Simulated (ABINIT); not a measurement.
ZrO2:

```xyz
3
Lattice="0.0000 2.5451 2.5451 2.5451 0.0000 2.5451 2.5451 2.5451 0.0000" Properties=species:S:1:pos:R:3 pbc="T T T"
Zr    0.0000    0.0000    0.0000
O     3.8176    3.8176    3.8176
O     1.2725    1.2725    1.2725
```

Measurements of this composition are mostly on another form, of space group No. 14.

Base run:

| Property | Result |
| --- | --- |
| Program | ABINIT 10.8.3 (patched build) |
| Functional | PW91 |
| Potentials or basis | JTH PAW PBE v2.0 |
| Cutoff | 626 eV |
| k mesh | 9 × 9 × 9 |
| Occupations | fermi-dirac, width 0.05 eV |
| Spin | no spin polarisation |

Its results: band gap on the k mesh 3.41 eV, indirect (least direct gap 3.89 eV); pressure 2.4 GPa.

Q: The run is repeated on the same cell with these changes: functional from PW91 to BLYP. What comes out?

A: Band gap on the k mesh 3.45 eV, indirect (least direct gap 3.93 eV); pressure 10.2 GPa.

BLYP binds less tightly than PW91, so the same cell stands under more pressure.

Caveats: the PAW data sets were made with another functional, which shifts forces and pressure a little.

A k mesh can miss the band edges.

Wall times with 3 atoms in the input: BLYP band structure, 64 s; PW91 band structure, 66 s. They ran on one thread of Arm Neoverse V2. Launch command: `abinit run.abi > log 2>&1`. This isn't a like-for-like benchmark. The hosts were shared with other jobs.
